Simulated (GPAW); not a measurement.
# NbRu3 (Pm-3m) in GPAW: convergence with bands over the usual count

Aim: find how far bands over the usual count must go before the results for NbRu3 settle, at PBE. This setting moves, with any that are tied to it; all else stays.

Everything below comes from runs of GPAW 26.7.0. Logs are shortened: lines on timing, memory, paths and dates and some standing lists are left out, and cuts for length are marked. The log counts tension as positive stress, the text compression.

## 1. Starting point

The structure is cubic, space group Pm-3m (No. 221). The conventional cell has a = 3.885 Å, b = 3.885 Å, c = 3.885 Å, α = 90.00°, β = 90.00°, γ = 90.00°. Ru (site symmetry 4/mmm) has 8 Ru at 2.75 Å and 4 Nb at 2.75 Å as nearest neighbours. Nb (site symmetry m-3m) has 12 Ru at 2.75 Å as nearest neighbours.

The cell comes from a database or a generator and needn't be the stable form of this composition.

## 2. With bands over the usual count 0.72

Input file run.py:

```python
from ase.dft.bandgap import bandgap
from ase.io import read, write
from ase.units import GPa
from gpaw import GPAW, PW

atoms = read('POSCAR')

calc = GPAW(mode=PW(600),
            xc='PBE',
            kpts={'size': (5, 5, 5), 'gamma': True},
            occupations={'name': 'fermi-dirac', 'width': 0.05},
            nbands=38,
            convergence={'density': 1e-05, 'energy': 1e-05},
            maxiter=100,
            txt='gpaw.txt')
atoms.calc = calc
energy = atoms.get_potential_energy()
forces = atoms.get_forces()
stress = atoms.get_stress()
calc.write('gs.gpw')
write('result.traj', atoms)
print(f'Energy: {energy:.6f} eV')
print('Forces (eV/A):')
print(forces.round(4))
print('Stress (GPa):', (stress / GPa).round(3))
print('Fermi level:', round(calc.get_fermi_level(), 4), 'eV')
print(f'Gap: {bandgap(calc)[0]:.4f} eV, direct: {bandgap(calc, direct=True)[0]:.4f} eV')
```

Input file POSCAR:

```
NbRu3
1.0
    3.8851109900      0.0000000000      0.0000000000
    0.0000000000      3.8851109900      0.0000000000
    0.0000000000      0.0000000000      3.8851109900
Ru Nb
3 1
Direct
    0.5000000000      0.0000000000      0.5000000000
    0.5000000000      0.5000000000      0.0000000000
    0.0000000000      0.5000000000      0.5000000000
    0.0000000000      0.0000000000      0.0000000000
```

Potentials or basis: GPAW PAW data sets (gpaw-data 1.2.1), pw.

On the command line:

```bash
$ OMP_NUM_THREADS=1 python run.py
```

gpaw.txt:

```text
__  _  _
 | _ |_)|_||  |
 |__||  | ||/\| - 26.7.0

Input parameters:
  mode=PW(ecut=600.0),
  convergence={'density': 1e-05, 'energy': 1e-05},
  kpts=MonkhorstPack(size=(5, 5, 5), gamma=True),
  maxiter=100,
  nbands=38,
  occupations=Occupations(name='fermi-dirac', width=0.05),
  xc=XC(name='PBE')

Diagonalizing LCAO Hamiltonian
Converting LCAO to pw mode
   .---------.
  /|         |
 * |         |
 |Ru         |
 | |  Ru     |
 | .---------.
 |/    Ru   /
 Nb--------*

Atoms  # Å, Bohr magnetons
|   | symbol |        x |        y |        z |    initial magnetic moments |
|---|--------|----------|----------|----------|-----------------------------|
| 0 |     Ru | 1.942555 | 0.000000 | 1.942555 | ( 0.0000,  0.0000,  0.0000) |
| 1 |     Ru | 1.942555 | 1.942555 | 0.000000 | ( 0.0000,  0.0000,  0.0000) |
| 2 |     Ru | 0.000000 | 1.942555 | 1.942555 | ( 0.0000,  0.0000,  0.0000) |
| 3 |     Nb | 0.000000 | 0.000000 | 0.000000 | ( 0.0000,  0.0000,  0.0000) |

Unit cell  # Å
| periodic |        x |        y |        z |  lengths |    angles |
|----------|----------|----------|----------|----------|-----------|
|      yes | 3.885111 | 0.000000 | 0.000000 | 3.885111 | 90.000000 |
|      yes | 0.000000 | 3.885111 | 0.000000 | 3.885111 | 90.000000 |
|      yes | 0.000000 | 0.000000 | 3.885111 | 3.885111 | 90.000000 |

Number of symmetries: 48
Symmetry operations  # r_c * U_cc + t_c -> r_c
|    | kind |            matrix            |
|----|------|------------------------------|
|  0 |  E   |  1, 0, 0,  0, 1, 0,  0, 0, 1 |
|  1 |  σ   |  1, 0, 0,  0, 1, 0,  0, 0,-1 |
|  2 |  σ   |  1, 0, 0,  0, 0, 1,  0, 1, 0 |
|  3 |  C4  |  1, 0, 0,  0, 0, 1,  0,-1, 0 |
|  4 |  C4  |  1, 0, 0,  0, 0,-1,  0, 1, 0 |
|  5 |  σ   |  1, 0, 0,  0, 0,-1,  0,-1, 0 |
|  6 |  σ   |  1, 0, 0,  0,-1, 0,  0, 0, 1 |
|  7 |  C2  |  1, 0, 0,  0,-1, 0,  0, 0,-1 |
|  8 |  σ   |  0, 1, 0,  1, 0, 0,  0, 0, 1 |
|  9 |  C2  |  0, 1, 0,  1, 0, 0,  0, 0,-1 |
| 10 |  C3  |  0, 1, 0,  0, 0, 1,  1, 0, 0 |
| 11 |  S6  |  0, 1, 0,  0, 0, 1, -1, 0, 0 |
| 12 |  S6  |  0, 1, 0,  0, 0,-1,  1, 0, 0 |
| 13 |  C3  |  0, 1, 0,  0, 0,-1, -1, 0, 0 |
| 14 |  C4  |  0, 1, 0, -1, 0, 0,  0, 0, 1 |
| 15 |  S4  |  0, 1, 0, -1, 0, 0,  0, 0,-1 |
| 16 |  C3  |  0, 0, 1,  1, 0, 0,  0, 1, 0 |
| 17 |  S6  |  0, 0, 1,  1, 0, 0,  0,-1, 0 |
| 18 |  σ   |  0, 0, 1,  0, 1, 0,  1, 0, 0 |
| 19 |  C4  |  0, 0, 1,  0, 1, 0, -1, 0, 0 |
| 20 |  C2  |  0, 0, 1,  0,-1, 0,  1, 0, 0 |
| 21 |  S4  |  0, 0, 1,  0,-1, 0, -1, 0, 0 |
| 22 |  S6  |  0, 0, 1, -1, 0, 0,  0, 1, 0 |
| 23 |  C3  |  0, 0, 1, -1, 0, 0,  0,-1, 0 |
| 24 |  S6  |  0, 0,-1,  1, 0, 0,  0, 1, 0 |
| 25 |  C3  |  0, 0,-1,  1, 0, 0,  0,-1, 0 |
| 26 |  C4  |  0, 0,-1,  0, 1, 0,  1, 0, 0 |
| 27 |  σ   |  0, 0,-1,  0, 1, 0, -1, 0, 0 |
| 28 |  S4  |  0, 0,-1,  0,-1, 0,  1, 0, 0 |
| 29 |  C2  |  0, 0,-1,  0,-1, 0, -1, 0, 0 |
| 30 |  C3  |  0, 0,-1, -1, 0, 0,  0, 1, 0 |
| 31 |  S6  |  0, 0,-1, -1, 0, 0,  0,-1, 0 |
| 32 |  C4  |  0,-1, 0,  1, 0, 0,  0, 0, 1 |
| 33 |  S4  |  0,-1, 0,  1, 0, 0,  0, 0,-1 |
| 34 |  S6  |  0,-1, 0,  0, 0, 1,  1, 0, 0 |
| 35 |  C3  |  0,-1, 0,  0, 0, 1, -1, 0, 0 |
| 36 |  C3  |  0,-1, 0,  0, 0,-1,  1, 0, 0 |
| 37 |  S6  |  0,-1, 0,  0, 0,-1, -1, 0, 0 |
| 38 |  σ   |  0,-1, 0, -1, 0, 0,  0, 0, 1 |
| 39 |  C2  |  0,-1, 0, -1, 0, 0,  0, 0,-1 |
| 40 |  σ   | -1, 0, 0,  0, 1, 0,  0, 0, 1 |
| 41 |  C2  | -1, 0, 0,  0, 1, 0,  0, 0,-1 |
| 42 |  C2  | -1, 0, 0,  0, 0, 1,  0, 1, 0 |
| 43 |  S4  | -1, 0, 0,  0, 0, 1,  0,-1, 0 |
| 44 |  S4  | -1, 0, 0,  0, 0,-1,  0, 1, 0 |
| 45 |  C2  | -1, 0, 0,  0, 0,-1,  0,-1, 0 |
| 46 |  C2  | -1, 0, 0,  0,-1, 0,  0, 0, 1 |
| 47 |  i   | -1, 0, 0,  0,-1, 0,  0, 0,-1 |

BZ-sampling:
  Number of BZ points: 125
  Number of IBZ points: 10

  Monkhorst-Pack size: [5, 5, 5]
  Monkhorst-Pack shift: [0, 0, 0]

K-points  # in reciprocal-cell coordinates
|   |                                coordinates |     weight |
|---|--------------------------------------------|------------|
| 0 | (  0.00000000,   0.00000000,   0.00000000) | 0.00800000 |
| 1 | (  0.20000000,   0.00000000,   0.00000000) | 0.04800000 |
| 2 | (  0.20000000,   0.20000000,   0.00000000) | 0.09600000 |
| 3 | (  0.20000000,   0.20000000,   0.20000000) | 0.06400000 |
| 4 | (  0.40000000,   0.00000000,   0.00000000) | 0.04800000 |
| 5 | (  0.40000000,   0.20000000,   0.00000000) | 0.19200000 |
| 6 | (  0.40000000,   0.20000000,   0.20000000) | 0.19200000 |
| 7 | (  0.40000000,   0.40000000,   0.00000000) | 0.09600000 |
| 8 | (  0.40000000,   0.40000000,   0.20000000) | 0.19200000 |
| 9 | (  0.40000000,   0.40000000,   0.40000000) | 0.06400000 |

Plane wave coefficients: 1967
Cutoff: 600.0 eV

Spin-components: 1 (collinear spins)
Bands:           38
Projectors:      24
Spin-degeneracy: 2
Datatype:        complex128

Parallelization:
  kpt:    1
  domain: 1
  band:   1

Density:
  Valence electrons: 61.0
  Components: 1
  Grid points: [24 24 24]
  Charge: 0.0  # |e|

Potential:
  Grid points: [24 24 24]

species:
  Ru:
    name:    Ruthenium
    Z:       44.0
    valence: 16
    core:    28
    charge:  0.0  # [|e|]
    compensation charges:
      type: gauss
      rc: 0.39  # [Å]
      lmax: 2
    cutoffs:
      filter: 2.16  # [Å]
      core: 1.30  # [Å]
    projectors
    | kind |    occ | energy [eV] | rcut [Å] |
    |------|--------|-------------|----------|
    |   4s |  2.000 |     -76.316 |    1.281 |
    |   5s |  1.000 |      -4.236 |    1.281 |
    |   4p |  6.000 |     -46.423 |    1.286 |
    |   5p |  0.000 |      -0.913 |    1.286 |
    |   4d |  7.000 |      -5.203 |    1.254 |
    |    d |        |      22.008 |    1.254 |

    Using partial waves for Ru as LCAO basis

  Nb:
    name:    Niobium
    Z:       41.0
    valence: 13
    core:    28
    charge:  0.0  # [|e|]
    compensation charges:
      type: gauss
      rc: 0.40  # [Å]
      lmax: 2
    cutoffs:
      filter: 2.35  # [Å]
      core: 1.51  # [Å]
    projectors
    | kind |    occ | energy [eV] | rcut [Å] |
    |------|--------|-------------|----------|
    |   4s |  2.000 |     -58.361 |    1.323 |
    |   5s |  1.000 |      -3.980 |    1.323 |
    |   4p |  6.000 |     -34.526 |    1.323 |
    |   5p |  0.000 |      -1.111 |    1.323 |
    |   4d |  4.000 |      -3.041 |    1.244 |
    |    d |        |      24.171 |    1.244 |

    Using partial waves for Nb as LCAO basis

Reference energy: -473641.522738  # eV

eigensolver:
  PPCG
  Converge bands: occupied
  niter=2

density mixing:
  MSR1-Mixer
  Pratt-step length: 0.05
  Maximum mixing coefficient: 0.75
  Old densities: 10
  SVD Regularization: 0.005
  Good broyden scale: 1.0
  Trust region scale: 1.0
  Backstep threshold: 4.0
  History deletion threshold: 6.0
  Fourier metric: weight=20.0, sigma=0.015

occupation numbers:
  Fermi-Dirac:
    width: 0.0500  # eV

poisson solver:
  ecut: 4800.0  # eV

xc functional:
[... 9 lines left out ...]
|iter     | |      energy | eigst |  dens |
|---------|-|-------------|-------|-------|
|iter:   1| |  -42.181347 | +0.34 |       |
|iter:   2| |  -41.608350 | -1.81 | -1.06 |
|iter:   3| |  -39.626890 | -0.63 | -1.11 |
|iter:   4| |  -39.826958 | -0.91 | -1.47 |
|iter:   5| |  -39.248154 | -1.46 | -1.49 |
|iter:   6| |  -39.247344 | -2.78 | -2.21 |
|iter:   7| |  -39.246183 | -3.78 | -2.52 |
|iter:   8| |  -39.246232 | -5.02 | -3.33 |
|iter:   9| |  -39.246240c| -6.53 | -4.05 |
|iter:  10| |  -39.246240c| -7.75c| -4.82 |
|iter:  11| |  -39.246241c| -8.08c| -5.22c|

Converged in 11 steps
Energy contributions relative to reference atoms: (reference = -473641.522738)

Energy contributions:
  Kinetic:          -9.773572
  Coulomb:          -6.044611
  Zero:             -0.593629
  External:          0.000000
  Xc:              -22.808318
  Entropy:          -0.052222
  Spinorbit:         0.000000
  ----------------------------
  Free energy:     -39.272352
  Extrapolated:    -39.246241

dipole moment: (-27.815232, -27.815232, -27.815232)  # |e|*Ang

Fermi level: 12.620
Eigenvalues  # (at kpt = [0.000, 0.000, 0.000])
| band index |      eig [eV] | occ [0-2] |
|------------|---------------|-----------|
|          0 |       -59.848 |     2.000 |
|        ... |               |           |
|         18 |         7.011 |     2.000 |
|         19 |         7.211 |     2.000 |
|         20 |         7.620 |     2.000 |
|         21 |         7.620 |     2.000 |
|         22 |         7.620 |     2.000 |
|         23 |        10.852 |     2.000 |
[... 8 lines left out ...]
|         32 |        16.167 |     0.000 |
|         33 |        16.167 |     0.000 |
|        ... |               |           |
|         37 |        17.230 |     0.000 |

No gap
No difference between direct/indirect transitions

Forces  # eV/Ang
|        x |        y |        z |
|----------|----------|----------|
| -0.00000 |  0.00000 | -0.00000 |  # Ru   0
| -0.00000 | -0.00000 |  0.00000 |  # Ru   1
|  0.00000 | -0.00000 | -0.00000 |  # Ru   2
|  0.00000 |  0.00000 |  0.00000 |  # Nb   3

Stress tensor  # eV/Ang^3
|         x |         y |         z |
|-----------|-----------|-----------|
| -0.007358 |  0.000000 |  0.000000 |
|  0.000000 | -0.007358 |  0.000000 |
|  0.000000 |  0.000000 | -0.007358 |

# Writing to gs.gpw (mode='')
```

stdout:

```text
Energy: -39.246241 eV
Forces (eV/A):
[[-0.  0. -0.]
 [-0. -0.  0.]
 [ 0. -0. -0.]
 [ 0.  0.  0.]]
Stress (GPa): [-1.179 -1.179 -1.179  0.     0.     0.   ]
Fermi level: 12.6199 eV
Gap: 0.0000 eV, direct: 0.0000 eV
```

Run time: 21 s. Hardware: 1 thread of Arm Neoverse V1, shared host; peak memory 0.19 GiB.

What came out:

- Free energy: -39.2724 eV
- Pressure: 1.2 GPa
- Band gap on the k mesh: none (metal or under the smearing width)

## 3. With bands over the usual count 0.8

run.py, as its differences from that of step 2:

```diff
@@ -11,3 +11,3 @@
             occupations={'name': 'fermi-dirac', 'width': 0.05},
-            nbands=38,
+            nbands=42,
             convergence={'density': 1e-05, 'energy': 1e-05},
```

POSCAR is that of step 2.

Potentials or basis: GPAW PAW data sets (gpaw-data 1.2.1), pw.

On the command line:

```bash
$ OMP_NUM_THREADS=1 python run.py
```

Run time: 21 s. Hardware: 1 thread of Arm Neoverse V1, shared host; peak memory 0.19 GiB.

It converged, with:

```yaml
Free_energy: -39.2724 eV
Pressure: 1.2 GPa
Band_gap_on_the_k_mesh: none (metal or under the smearing width)
```

## 4. With bands over the usual count 0.9

run.py, as its differences from that of step 3:

```diff
@@ -11,3 +11,3 @@
             occupations={'name': 'fermi-dirac', 'width': 0.05},
-            nbands=42,
+            nbands=47,
             convergence={'density': 1e-05, 'energy': 1e-05},
```

POSCAR is that of step 3.

On the command line:

```bash
$ OMP_NUM_THREADS=1 python run.py
```

Wall time 25 s (1 thread of Arm Neoverse V1, shared host); peak memory 0.19 GiB.

The run converged. Its results:

```
Free energy            : -39.2724 eV
Pressure               : 1.2 GPa
Band gap on the k mesh : none (metal or under the smearing width)
```

## 5. With bands over the usual count 1

run.py, as its differences from that of step 4:

```diff
@@ -11,3 +11,3 @@
             occupations={'name': 'fermi-dirac', 'width': 0.05},
-            nbands=47,
+            nbands=53,
             convergence={'density': 1e-05, 'energy': 1e-05},
```

POSCAR is that of step 4.

On the command line:

```bash
$ OMP_NUM_THREADS=1 python run.py
```

Run time: 27 s. Hardware: 1 thread of Arm Neoverse V1, shared host; peak memory 0.19 GiB.

Results (log left out):

| Quantity | Value |
| --- | --- |
| Free energy | -39.2724 eV |
| Pressure | 1.2 GPa |
| Band gap on the k mesh | none (metal or under the smearing width) |

## 6. With bands over the usual count 1.3

run.py, as its differences from that of step 5:

```diff
@@ -11,3 +11,3 @@
             occupations={'name': 'fermi-dirac', 'width': 0.05},
-            nbands=53,
+            nbands=68,
             convergence={'density': 1e-05, 'energy': 1e-05},
```

POSCAR is that of step 5.

Potentials or basis: GPAW PAW data sets (gpaw-data 1.2.1), pw.

On the command line:

```bash
$ OMP_NUM_THREADS=1 python run.py
```

It took 39 s on 1 thread of Arm Neoverse V1, shared host; peak memory 0.2 GiB.

Results (log left out):

```
Free energy            : -39.2724 eV
Pressure               : 1.2 GPa
Band gap on the k mesh : none (metal or under the smearing width)
```

## 7. With bands over the usual count 1.7

run.py, as its differences from that of step 6:

```diff
@@ -11,3 +11,3 @@
             occupations={'name': 'fermi-dirac', 'width': 0.05},
-            nbands=68,
+            nbands=89,
             convergence={'density': 1e-05, 'energy': 1e-05},
```

POSCAR is that of step 6.

On the command line:

```bash
$ OMP_NUM_THREADS=1 python run.py
```

Run time: 51 s. Hardware: 1 thread of Arm Neoverse V1, shared host; peak memory 0.2 GiB.

It converged, with:

| Item | Value |
| --- | --- |
| Free energy | -39.2724 eV |
| Pressure | 1.2 GPa |
| Band gap on the k mesh | none (metal or under the smearing width) |

## 8. With bands over the usual count 2.5

run.py, as its differences from that of step 7:

```diff
@@ -11,3 +11,3 @@
             occupations={'name': 'fermi-dirac', 'width': 0.05},
-            nbands=89,
+            nbands=131,
             convergence={'density': 1e-05, 'energy': 1e-05},
```

POSCAR is that of step 7.

On the command line:

```bash
$ OMP_NUM_THREADS=1 python run.py
```

Wall time 83 s (1 thread of Arm Neoverse V1, shared host); peak memory 0.22 GiB.

It converged, with:

```yaml
Free_energy: -39.2724 eV
Pressure: 1.2 GPa
Band_gap_on_the_k_mesh: none (metal or under the smearing width)
```

## 9. Summary

```
bands over the usual count  energy less the tightest run, at zero smearing (meV/atom)  SCF cycles  CPU time (s)  peak memory (GiB)
                      0.72                                                       0.00          11            21               0.19
                       0.8                                                       0.00          11            21               0.19
                       0.9                                                       0.00          11            25               0.19
                         1                                                       0.00          11            27               0.19
                       1.3                                                       0.00          13            39                0.2
                       1.7                                                       0.00          13            51                0.2
                       2.5                                                       0.00          13            83               0.22
```

Against the tightest run, the energy stays within 1 meV/atom from 0.72 on. The tightest run that finished is the yardstick and may itself not be fully converged.
